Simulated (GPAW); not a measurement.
# Ge (Fd-3m) in GPAW: notebook

Aim: see how the results for Ge move with the level of theory and the settings. Levels: r4SCAN, TASK, TPSS, LDA, BLYP+D3(BJ). Tasks: equation of state, band structure.

Program: GPAW 26.7.0. These are calculated values, not measurements. Logs are shortened: lines on timing, memory, paths and dates and some standing lists are left out, and cuts for length are marked. The log counts tension as positive stress, the text compression.

**The experiment to reproduce.**

From “Temperature-dependent photoluminescence in Ge: experiment and theory”, 2020, arxiv:2003.00143, for a bulk crystal of Ge at 0 K: band gap 0.744 eV (indirect).

From “Sub-monolayer structures of Ag overlayers on Ge(111): experimental observations and first-principles study”, 2019, arxiv:1908.00180, for a bulk crystal of Ge: bulk modulus 75.8 GPa.

How close the calculation comes is told below.

## Step 1: Starting point

The structure is cubic, space group Fd-3m (No. 227). Conventional cell: a = 5.658 Å, b = 5.658 Å, c = 5.658 Å, α = 90.00°, β = 90.00°, γ = 90.00°. Ge (site symmetry -43m) is surrounded by 4 Ge at 2.45 Å.

## Step 2: Equation of state, r4SCAN

The input, run.py:

```python
from ase.eos import EquationOfState
from ase.io import Trajectory
from ase.spacegroup import crystal
from ase.units import GPa
from gpaw import GPAW, PW

# Ge 8a
atoms = crystal(['Ge'],
                basis=[[0.25, 0.25, 0.25]],
                spacegroup=227, setting=1,  # Fd-3m
                cellpar=[5.65782, 5.65782, 5.65782, 90.0, 90.0, 90.0],
                primitive_cell=True)

traj = Trajectory('eos.traj', 'w')
volumes, energies = [], []
for x in [0.94, 0.96, 0.98, 1.0, 1.02, 1.04, 1.06]:
    a = atoms.copy()
    a.set_cell(atoms.cell * x**(1 / 3), scale_atoms=True)
    calc = GPAW(mode=PW(600),
                xc='MGGA_X_R4SCAN+MGGA_C_R2SCAN',
                kpts={'size': (8, 8, 8), 'gamma': True},
                occupations={'name': 'fermi-dirac', 'width': 0.05},
                nbands=11,
                convergence={'density': 1e-05, 'energy': 1e-05},
                maxiter=150,
                txt=f'eos-{x:.2f}.txt')
    a.calc = calc
    energies.append(a.get_potential_energy(force_consistent=True))
    volumes.append(a.get_volume())
    p = -a.get_stress()[:3].mean() / GPa
    calc.write(f'eos-{x:.2f}.gpw')
    traj.write(a)
    print(f'{x:.2f} {volumes[-1]:10.4f} A^3 {energies[-1]:14.6f} eV {p:9.3f} GPa', flush=True)

v0, e0, B = EquationOfState(volumes, energies, eos='birchmurnaghan').fit()
print(f'V0 = {v0:.4f} A^3, E0 = {e0:.6f} eV, B0 = {B / GPa:.2f} GPa')
```

Potentials or basis: GPAW PAW data sets (gpaw-data 1.2.1), pw.

Run with:

```
> OMP_NUM_THREADS=1 python run.py
```

What it wrote:

```text
__  _  _
 | _ |_)|_||  |
 |__||  | ||/\| - 26.7.0

Input parameters:
  mode=PW(ecut=600.0),
  convergence={'density': 1e-05, 'energy': 1e-05},
  kpts=MonkhorstPack(size=(8, 8, 8), gamma=True),
  maxiter=150,
  nbands=11,
  occupations=Occupations(name='fermi-dirac', width=0.05),
  xc=XC(name='MGGA_X_R4SCAN+MGGA_C_R2SCAN')

Diagonalizing LCAO Hamiltonian
Converting LCAO to pw mode

           Ge

       Ge

Atoms  # Å, Bohr magnetons
|   | symbol |        x |        y |        z |    initial magnetic moments |
|---|--------|----------|----------|----------|-----------------------------|
| 0 |     Ge | 1.385580 | 1.385580 | 1.385580 | ( 0.0000,  0.0000,  0.0000) |
| 1 |     Ge | 0.000000 | 0.000000 | 0.000000 | ( 0.0000,  0.0000,  0.0000) |

Unit cell  # Å
| periodic |        x |        y |        z |  lengths |    angles |
|----------|----------|----------|----------|----------|-----------|
|      yes | 0.000000 | 2.771161 | 2.771161 | 3.919013 | 60.000000 |
|      yes | 2.771161 | 0.000000 | 2.771161 | 3.919013 | 60.000000 |
|      yes | 2.771161 | 2.771161 | 0.000000 | 3.919013 | 60.000000 |

Number of symmetries: 24
Symmetry operations  # r_c * U_cc + t_c -> r_c
|    | kind |            matrix            |
|----|------|------------------------------|
|  0 |  E   |  1, 0, 0,  0, 1, 0,  0, 0, 1 |
|  1 |  σ   |  1, 0, 0,  0, 0, 1,  0, 1, 0 |
|  2 |  σ   |  1, 0,-1,  0, 1,-1,  0, 0,-1 |
|  3 |  C3  |  1, 0,-1,  0, 0,-1,  0, 1,-1 |
|  4 |  C3  |  1,-1, 0,  0,-1, 1,  0,-1, 0 |
|  5 |  σ   |  1,-1, 0,  0,-1, 0,  0,-1, 1 |
|  6 |  σ   |  0, 1, 0,  1, 0, 0,  0, 0, 1 |
|  7 |  C3  |  0, 1, 0,  0, 0, 1,  1, 0, 0 |
|  8 |  C2  |  0, 1,-1,  1, 0,-1,  0, 0,-1 |
|  9 |  S4  |  0, 1,-1,  0, 0,-1,  1, 0,-1 |
| 10 |  C3  |  0, 0, 1,  1, 0, 0,  0, 1, 0 |
| 11 |  σ   |  0, 0, 1,  0, 1, 0,  1, 0, 0 |
| 12 |  S4  |  0, 0,-1,  1, 0,-1,  0, 1,-1 |
| 13 |  C3  |  0, 0,-1,  0, 1,-1,  1, 0,-1 |
| 14 |  S4  |  0,-1, 1,  1,-1, 0,  0,-1, 0 |
| 15 |  C2  |  0,-1, 1,  0,-1, 0,  1,-1, 0 |
| 16 |  C3  |  0,-1, 0,  1,-1, 0,  0,-1, 1 |
| 17 |  S4  |  0,-1, 0,  0,-1, 1,  1,-1, 0 |
| 18 |  S4  | -1, 1, 0, -1, 0, 1, -1, 0, 0 |
| 19 |  C3  | -1, 1, 0, -1, 0, 0, -1, 0, 1 |
| 20 |  C3  | -1, 0, 1, -1, 1, 0, -1, 0, 0 |
| 21 |  S4  | -1, 0, 1, -1, 0, 0, -1, 1, 0 |
| 22 |  σ   | -1, 0, 0, -1, 1, 0, -1, 0, 1 |
| 23 |  C2  | -1, 0, 0, -1, 0, 1, -1, 1, 0 |

BZ-sampling:
  Number of BZ points: 512
  Number of IBZ points: 29

  Monkhorst-Pack size: [8, 8, 8]
  Monkhorst-Pack shift: [0.0625, 0.0625, 0.0625]

K-points  # in reciprocal-cell coordinates
|     |                                coordinates |     weight |
|-----|--------------------------------------------|------------|
|   0 | (  0.00000000,   0.00000000,   0.00000000) | 0.00195312 |
|   1 | (  0.12500000,   0.12500000,   0.00000000) | 0.01171875 |
|   2 | (  0.12500000,   0.12500000,   0.12500000) | 0.01562500 |
|   3 | (  0.25000000,   0.12500000,   0.12500000) | 0.02343750 |
|   4 | (  0.25000000,   0.25000000,   0.00000000) | 0.01171875 |
|   5 | (  0.25000000,   0.25000000,   0.12500000) | 0.04687500 |
|   6 | (  0.25000000,   0.25000000,   0.25000000) | 0.01562500 |
|   7 | (  0.37500000,   0.25000000,  -0.37500000) | 0.04687500 |
|   8 | (  0.37500000,   0.25000000,   0.12500000) | 0.04687500 |
|   9 | (  0.37500000,   0.25000000,   0.25000000) | 0.04687500 |
| ... |                                            |            |
|  28 | (  0.50000000,   0.50000000,   0.50000000) | 0.00781250 |

Plane wave coefficients: 1433
Cutoff: 600.0 eV

Spin-components: 1 (collinear spins)
Bands:           11
Projectors:      10
Spin-degeneracy: 2
Datatype:        complex128

Parallelization:
  kpt:    1
  domain: 1
  band:   1

Density:
  Valence electrons: 8.0
  Components: 1
  Grid points: [24 24 24]
  Charge: 0.0  # |e|

Potential:
  Grid points: [24 24 24]

species:
  Ge:
    name:    Germanium
    Z:       32.0
    valence: 4
    core:    28
    charge:  0.0  # [|e|]
    compensation charges:
      type: gauss
      rc: 0.32  # [Å]
      lmax: 2
    cutoffs:
      filter: 1.77  # [Å]
      core: 3.42  # [Å]
    projectors
    | kind |    occ | energy [eV] | rcut [Å] |
    |------|--------|-------------|----------|
    |   4s |  2.000 |     -11.726 |    1.005 |
    |   4p |  2.000 |      -3.896 |    1.005 |
    |    s |        |      15.485 |    1.005 |
    |    p |        |      23.315 |    1.005 |
    |    d |        |       0.000 |    1.005 |

    Using partial waves for Ge as LCAO basis

Reference energy: -114195.275705  # eV

eigensolver:
  PPCG
  Converge bands: occupied
  niter=2

density mixing:
  MSR1-Mixer
  Pratt-step length: 0.05
  Maximum mixing coefficient: 0.75
  Old densities: 10
  SVD Regularization: 0.005
  Good broyden scale: 1.0
  Trust region scale: 1.0
  Backstep threshold: 4.0
  History deletion threshold: 6.0
  Fourier metric: weight=20.0, sigma=0.015

occupation numbers:
  Fermi-Dirac:
    width: 0.0500  # eV

poisson solver:
  ecut: 4800.0  # eV

xc functional:
  name: MGGA_X_R4SCAN+MGGA_C_R2SCAN with 2 nearest neighbor stencil

convergence criteria:
[... 6 lines left out ...]
|iter     | |      energy | eigst |  dens |
|---------|-|-------------|-------|-------|
|iter:   1| |  -30.811475 | -0.39 |       |
|iter:   2| |  -30.325733 | -1.38 | -0.91 |
|iter:   3| |  -30.103112 | -1.55 | -0.93 |
|iter:   4| |  -30.226996 | -2.11 | -1.21 |
|iter:   5| |  -30.140964 | -1.91 | -1.26 |
|iter:   6| |  -30.143461 | -3.13 | -1.63 |
|iter:   7| |  -30.143644 | -3.79 | -2.54 |
|iter:   8| |  -30.143342 | -4.31 | -2.94 |
|iter:   9| |  -30.143348 | -4.87 | -3.39 |
|iter:  10| |  -30.143311c| -5.33 | -3.43 |
|iter:  11| |  -30.143309c| -6.12 | -4.26 |
|iter:  12| |  -30.143307c| -6.70 | -4.22 |
|iter:  13| |  -30.143307c| -7.58c| -4.70 |
|iter:  14| |  -30.143306c| -8.33c| -5.16c|

Converged in 14 steps
Energy contributions relative to reference atoms: (reference = -114195.275705)

Energy contributions:
  Kinetic:          35.509128
  Coulomb:         -31.056989
  Zero:             -0.029516
  External:          0.000000
  Xc:              -34.565894
  Entropy:          -0.000073
  Spinorbit:         0.000000
  ----------------------------
  Free energy:     -30.143343
  Extrapolated:    -30.143306

dipole moment: (-21.336995, -21.336995, -21.336995)  # |e|*Ang

Fermi level: 6.654
Eigenvalues  # (at kpt = [0.000, 0.000, 0.000])
| band index |      eig [eV] | occ [0-2] |
|------------|---------------|-----------|
|          0 |        -7.503 |     2.000 |
|          1 |         6.424 |     1.980 |
|          2 |         6.424 |     1.980 |
|          3 |         6.424 |     1.980 |
|          4 |         7.179 |     0.000 |
|          5 |         8.989 |     0.000 |
|          6 |         8.989 |     0.000 |
|          7 |         8.989 |     0.000 |
|          8 |        13.824 |     0.000 |
|          9 |        16.439 |     0.000 |
|         10 |        16.439 |     0.000 |

Gap: 0.488 eV
Transition (v -> c):
  (s=0, k=0, n=3, [0.00, 0.00, 0.00]) -> (s=0, k=28, n=4, [0.50, 0.50, 0.50])
Direct/indirect transitions are different
Direct gap: 0.755 eV
Transition at: (s=0, k=0, n=3, [0.00, 0.00, 0.00])

Stress tensor  # eV/Ang^3
|         x |         y |         z |
|-----------|-----------|-----------|
| -0.038424 |  0.000000 |  0.000000 |
|  0.000000 | -0.038424 | -0.000000 |
|  0.000000 | -0.000000 | -0.038424 |

# Writing to eos-0.94.gpw (mode='')
```

Run time: 6.3 min. Hardware: 1 thread of Arm Neoverse V1, shared host; peak memory 0.41 GiB.

Results:

```
Equilibrium volume : 22.88 Å³/atom (rough: see the caveat)
Bulk modulus       : 72 GPa (rough)
```

Energy against volume, from the lowest point:
```tsv
volume (Å³/atom)	energy (meV/atom)
21.281	28.20
21.733	13.74
22.186	4.54
22.639	0.19
23.092	0.00
23.545	3.86
23.997	10.83
```

Caveat: the PAW data sets were made with another functional, which shifts forces and pressure a little.

## Step 3: Equation of state, TASK

Changes to run.py since step 2:

```diff
@@ -1,4 +1,3 @@
 from ase.eos import EquationOfState
-from ase.io import Trajectory
-from ase.spacegroup import crystal
+from ase.io import Trajectory, read
 from ase.units import GPa
@@ -6,8 +5,3 @@
 
-# Ge 8a
-atoms = crystal(['Ge'],
-                basis=[[0.25, 0.25, 0.25]],
-                spacegroup=227, setting=1,  # Fd-3m
-                cellpar=[5.65782, 5.65782, 5.65782, 90.0, 90.0, 90.0],
-                primitive_cell=True)
+atoms = read('Ge.xyz')
 
@@ -19,3 +13,3 @@
     calc = GPAW(mode=PW(600),
-                xc='MGGA_X_R4SCAN+MGGA_C_R2SCAN',
+                xc='MGGA_X_TASK+LDA_C_PW',
                 kpts={'size': (8, 8, 8), 'gamma': True},
```

The input, Ge.xyz:

```xyz
2
Lattice="0.0000000000 2.8289100000 2.8289100000 2.8289100000 0.0000000000 2.8289100000 2.8289100000 2.8289100000 0.0000000000" Properties=species:S:1:pos:R:3 pbc="T T T"
Ge     4.2433650000      4.2433650000      4.2433650000
Ge     2.8289100000      2.8289100000      2.8289100000
```

Potentials or basis: GPAW PAW data sets (gpaw-data 1.2.1), pw.

Run with:

```
> OMP_NUM_THREADS=1 python run.py
```

Run time: 5.7 min. Hardware: 1 thread of Arm Neoverse V1, shared host; peak memory 0.41 GiB.

The run converged. Its results:

| Property | Result |
| --- | --- |
| Equilibrium volume | 23.84 Å³/atom (rough: see the caveat) |
| Bulk modulus | 62 GPa (rough) |

Energy against volume, from the lowest point:
```csv
volume (Å³/atom),energy (meV/atom)
21.281,67.56
21.733,43.71
22.186,25.64
22.639,12.83
23.092,4.64
23.545,0.52
23.997,0.00
```

Caveat: the PAW data sets were made with another functional, which shifts forces and pressure a little.

## Step 4: Band structure, TPSS, spin-orbit coupling, no magnetisation

The input, run.py:

```python
import numpy as np
import spglib
from ase import Atoms
from ase.dft.bandgap import bandgap
from ase.io import read, write
from ase.units import GPa
from gpaw import GPAW, PW
from gpaw.spinorbit import soc_eigenstates

atoms = read('Ge.cif')
cell, positions, numbers = spglib.find_primitive(
    (atoms.cell[:], atoms.get_scaled_positions(), atoms.numbers), symprec=1e-4)
atoms = Atoms(numbers, cell=cell, scaled_positions=positions, pbc=True)

calc = GPAW(mode=PW(600),
            xc='MGGA_X_TPSS+MGGA_C_TPSS',
            kpts={'size': (8, 8, 8), 'gamma': True},
            occupations={'name': 'fermi-dirac', 'width': 0.05},
            nbands=11,
            convergence={'density': 1e-05, 'energy': 1e-05},
            eigensolver='davidson',
            maxiter=150,
            txt='gpaw.txt')
atoms.calc = calc
energy = atoms.get_potential_energy()
forces = atoms.get_forces()
stress = atoms.get_stress()
calc.write('gs.gpw')
write('result.traj', atoms)
print(f'Energy: {energy:.6f} eV')
print('Forces (eV/A):')
print(forces.round(4))
print('Stress (GPa):', (stress / GPa).round(3))
print('Fermi level:', round(calc.get_fermi_level(), 4), 'eV')
print(f'Gap: {bandgap(calc)[0]:.4f} eV, direct: {bandgap(calc, direct=True)[0]:.4f} eV')

path = atoms.cell.bandpath('GXWKGLUWLK,UX', npoints=100, eps=1e-4)
bs_calc = calc.fixed_density(kpts=path, symmetry='off', nbands=21,
                             convergence={'bands': 'CBM+6.0', 'eigenstates': 1e-6}, txt='bands.txt')
bs = bs_calc.band_structure()
bs.write('bs.json')
print(f'Gap on the path: {bandgap(bs_calc)[0]:.4f} eV')

soc = soc_eigenstates(bs_calc, theta=0, phi=0, ignore_xc_potential=True)
np.savetxt('soc_bands.dat', soc.eigenvalues(), fmt='%.4f')
mesh = soc_eigenstates('gs.gpw', theta=0, phi=0, ignore_xc_potential=True)
np.savetxt('soc_mesh.dat', mesh.eigenvalues(), fmt='%.4f')
print('Fermi level with spin-orbit coupling:', round(mesh.fermi_level, 4), 'eV')
```

The input, Ge.cif:

```cif
data_Ge
_cell_length_a 5.65782000
_cell_length_b 5.65782000
_cell_length_c 5.65782000
_cell_angle_alpha 90.00000000
_cell_angle_beta 90.00000000
_cell_angle_gamma 90.00000000
_space_group_name_H-M_alt 'Fd-3m'
_space_group_name_Hall 'F 4d 2 3 -1d'
_space_group_IT_number 227
loop_
_space_group_symop_operation_xyz
'x,y,z'
'-y+1/4,x+1/4,z+1/4'
'-x,-y+1/2,z+1/2'
'y+3/4,-x+1/4,z+3/4'
'x,-y,-z'
'-y+1/4,-x+3/4,-z+3/4'
'-x,y+1/2,-z+1/2'
'y+3/4,x+3/4,-z+1/4'
'z,x,y'
'z+1/4,-y+1/4,x+1/4'
'z+1/2,-x,-y+1/2'
'z+3/4,y+3/4,-x+1/4'
'-z,x,-y'
'-z+3/4,-y+1/4,-x+3/4'
'-z+1/2,-x,y+1/2'
'-z+1/4,y+3/4,x+3/4'
'y,z,x'
'x+1/4,z+1/4,-y+1/4'
'-y+1/2,z+1/2,-x'
'-x+1/4,z+3/4,y+3/4'
'-y,-z,x'
'-x+3/4,-z+3/4,-y+1/4'
'y+1/2,-z+1/2,-x'
'x+3/4,-z+1/4,y+3/4'
'-x+1/4,-y+1/4,-z+1/4'
'y,-x,-z'
'x+1/4,y+3/4,-z+3/4'
'-y+1/2,x,-z+1/2'
'-x+1/4,y+1/4,z+1/4'
'y,x+1/2,z+1/2'
'x+1/4,-y+3/4,z+3/4'
'-y+1/2,-x+1/2,z'
'-z+1/4,-x+1/4,-y+1/4'
'-z,y,-x'
'-z+3/4,x+1/4,y+3/4'
'-z+1/2,-y+1/2,x'
'z+1/4,-x+1/4,y+1/4'
'z+1/2,y,x+1/2'
'z+3/4,x+1/4,-y+3/4'
'z,-y+1/2,-x+1/2'
'-y+1/4,-z+1/4,-x+1/4'
[... 89 lines left out ...]
'-z+1/4,x+1/4,y+1/4'
'-z,-y+1/2,x+1/2'
'z+3/4,-x+1/4,y+3/4'
'z,y,x'
'z+1/4,x+1/4,-y+1/4'
'z+1/2,-y+1/2,-x'
'-y+3/4,-z+1/4,-x+3/4'
'-x+1/2,-z,y+1/2'
'y+1/4,-z+3/4,x+3/4'
'x+1/2,-z+1/2,-y'
'y+3/4,z+1/4,-x+3/4'
'x,z+1/2,y+1/2'
'-y+1/4,z+3/4,x+3/4'
'-x,z,-y'
'x+1/2,y+1/2,z'
'-y+3/4,x+3/4,z+1/4'
'-x+1/2,-y,z+1/2'
'y+1/4,-x+3/4,z+3/4'
'x+1/2,-y+1/2,-z'
'-y+3/4,-x+1/4,-z+3/4'
'-x+1/2,y,-z+1/2'
'y+1/4,x+1/4,-z+1/4'
'z+1/2,x+1/2,y'
'z+3/4,-y+3/4,x+1/4'
'z,-x+1/2,-y+1/2'
'z+1/4,y+1/4,-x+1/4'
'-z+1/2,x+1/2,-y'
'-z+1/4,-y+3/4,-x+3/4'
'-z,-x+1/2,y+1/2'
'-z+3/4,y+1/4,x+3/4'
'y+1/2,z+1/2,x'
'x+3/4,z+3/4,-y+1/4'
'-y,z,-x'
'-x+3/4,z+1/4,y+3/4'
'-y+1/2,-z+1/2,x'
'-x+1/4,-z+1/4,-y+1/4'
'y,-z,-x'
'x+1/4,-z+3/4,y+3/4'
'-x+3/4,-y+3/4,-z+1/4'
'y+1/2,-x+1/2,-z'
'x+3/4,y+1/4,-z+3/4'
'-y,x+1/2,-z+1/2'
'-x+3/4,y+3/4,z+1/4'
'y+1/2,x,z+1/2'
'x+3/4,-y+1/4,z+3/4'
'-y,-x,z'
'-z+3/4,-x+3/4,-y+1/4'
'-z+1/2,y+1/2,-x'
'-z+1/4,x+3/4,y+3/4'
'-z,-y,x'
'z+3/4,-x+3/4,y+1/4'
'z,y+1/2,x+1/2'
'z+1/4,x+3/4,-y+3/4'
'z+1/2,-y,-x+1/2'
'-y+3/4,-z+3/4,-x+1/4'
'-x+1/2,-z+1/2,y'
'y+1/4,-z+1/4,x+1/4'
'x+1/2,-z,-y+1/2'
'y+3/4,z+3/4,-x+1/4'
'x,z,y'
'-y+1/4,z+1/4,x+1/4'
'-x,z+1/2,-y+1/2'
loop_
_atom_site_label
_atom_site_type_symbol
_atom_site_symmetry_multiplicity
_atom_site_Wyckoff_symbol
_atom_site_fract_x
_atom_site_fract_y
_atom_site_fract_z
_atom_site_occupancy
Ge1 Ge 8 a 0.2500000000 0.2500000000 0.2500000000 1
```

Run with:

```
> OMP_NUM_THREADS=1 python run.py
```

It took 2.1 min on 1 thread of Arm Neoverse V1, shared host; peak memory 0.3 GiB.

It converged, with:

```
Free energy             : -23.7157 eV
Pressure                : 2.6 GPa
Band gap on the k mesh  : 0.10 eV, direct
Band gap along the path : 0.10 eV, direct
```

Levels at the corners of the path, in eV from the valence-band top:
```
point  band 4  band 5  band 6  band 7  band 8  band 9  band 10  band 11  band 12  band 13
    Γ   -0.30    0.00    0.00    0.00    0.00    0.10     0.10     2.36     2.36     2.58
    X   -9.09   -3.23   -3.23   -3.23   -3.23    0.64     0.64     0.64     0.64     9.61
    W   -8.98   -4.13   -4.13   -4.05   -4.05    4.27     4.27     4.41     4.41     4.65
    K   -8.49   -4.53   -4.53   -2.78   -2.78    1.06     1.06     4.06     4.06     7.25
    Γ   -0.30    0.00    0.00    0.00    0.00    0.10     0.10     2.36     2.36     2.58
    L   -7.80   -1.63   -1.63   -1.44   -1.44    0.15     0.15     3.66     3.66     3.76
    U   -8.49   -4.53   -4.53   -2.78   -2.78    1.06     1.06     4.06     4.06     7.25
    W   -8.98   -4.13   -4.13   -4.05   -4.05    4.27     4.27     4.41     4.41     4.65
    L   -7.80   -1.63   -1.63   -1.44   -1.44    0.15     0.15     3.66     3.66     3.76
    K   -8.49   -4.53   -4.53   -2.78   -2.78    1.06     1.06     4.06     4.06     7.25
    U   -8.49   -4.53   -4.53   -2.78   -2.78    1.06     1.06     4.06     4.06     7.25
    X   -9.09   -3.23   -3.23   -3.23   -3.23    0.64     0.64     0.64     0.64     9.61
```

Caveat: spin-orbit coupling was added after a scalar SCF, so levels and gaps hold it while energy, forces, pressure and moments don't; this program's spin-orbit splittings come out too wide for heavy elements; the PAW data sets were made with another functional, which shifts forces and pressure a little.

(Part 1 of 2 ends here.)
